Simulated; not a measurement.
# BaZn (Pm-3m)

All numbers below come from an electronic-structure code, DFT r2SCAN, scalar-relativistic, plane waves, PAW.

Cutoff 500 eV; k points 10×10×10 on the computed 2-atom cell (Γ-centred); Gaussian smearing, width 0.10 eV; no spin polarisation.

The structure is relaxed at this level of theory with its symmetry kept. Whether it is the stable form of this composition wasn't checked.

It takes space group Pm-3m (No. 221, cubic). The conventional cell has a = 4.079 Å, b = 4.079 Å, c = 4.079 Å, α = 90.00°, β = 90.00°, γ = 90.00°. Ba (site symmetry m-3m) has 8 Zn at 3.53 Å as nearest neighbours. Zn (site symmetry m-3m) is surrounded by 8 Ba at 3.53 Å.

| Item | Value |
| --- | --- |
| Volume per atom | 33.92 Å³ |
| Formation energy from the elements' standard states (uncorrected) | -0.159 eV/atom |
| Generalised Kohn–Sham band gap | none (metal) |
| Density of states at the Fermi level | 1.45 states/eV per cell |
| Bulk modulus | 22.4 GPa |
| Its pressure derivative | 4.2 |
| Bader charges (e) | Ba (1 in the cell) 1.04, Zn (1 in the cell) -1.04 |

Spin-orbit coupling is left out, which matters for the bands of heavy elements.

Time and hardware: 8 of the runs behind this took 4 to 21 s of wall time each (median 6.3 s), on one thread of Intel Xeon 6975P-C (Granite Rapids), where recorded. Some hosts were shared, so the times are rough. The program was a development build.
